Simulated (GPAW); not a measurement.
Runs of GPAW 26.7.0 on AlP. It takes space group F-43m (No. 216, cubic). Conventional cell: a = 5.451 Å, b = 5.451 Å, c = 5.451 Å, α = 90.00°, β = 90.00°, γ = 90.00°. Around P (site symmetry -43m) lie 4 Al at 2.36 Å. Around Al (site symmetry -43m) lie 4 P at 2.36 Å. 

```csv
level,potentials or basis,older calculator (legacy_gpaw),gap on the mesh (eV),pressure (GPa)
AM05,"PAW data sets generated in the run's folder for this functional, pw",-,1.49,1.4
PW91,"PAW data sets generated in the run's folder for this functional, pw",-,1.58,2.7
LDA,"the program's PAW data sets (release 1.2.1) made for this functional, pw",-,1.44,(c)
optB88-vdW,"GPAW PAW data sets (gpaw-data 1.2.1), pw",yes,1.67,-
vdW-DF-cx,"GPAW PAW data sets (gpaw-data 1.2.1), pw",-,1.51,-
PBE,"GPAW PAW data sets (gpaw-data 1.2.1), pw",-,1.57,(b)
revPBE,"the program's PAW data sets (release 1.2.1) made for this functional, pw",-,(d),(a)
vdW-DF2,"GPAW PAW data sets (gpaw-data 1.2.1), pw",-,1.93,-
```

Alike in all rows: task single point; no spin polarisation; cell as given; k mesh 8 × 8 × 8; cutoff (eV) 600; smearing fermi-dirac 0.05 eV.

Q: Fill in the values left out.

A: (a) 4.2; (b) 3.0; (c) -0.7; (d) 1.62.

Caveats: the PAW data sets were made with another functional, which shifts forces and pressure a little (some runs).

A k mesh can miss the band edges.

Time and hardware: 8 timed runs behind this (inputs of 2 atoms) took 12 to 14 s of wall time each (median 12 s), on one thread of Arm Neoverse V1. Of these: LDA single point, 12 s; optB88-vdW single point, 12 s; PBE single point, 12 s; vdW-DF-cx single point, 13 s; AM05 single point, 14 s; PW91 single point, 14 s. The times give a sense of scale, and aren't a controlled comparison. The hosts were shared with other jobs.
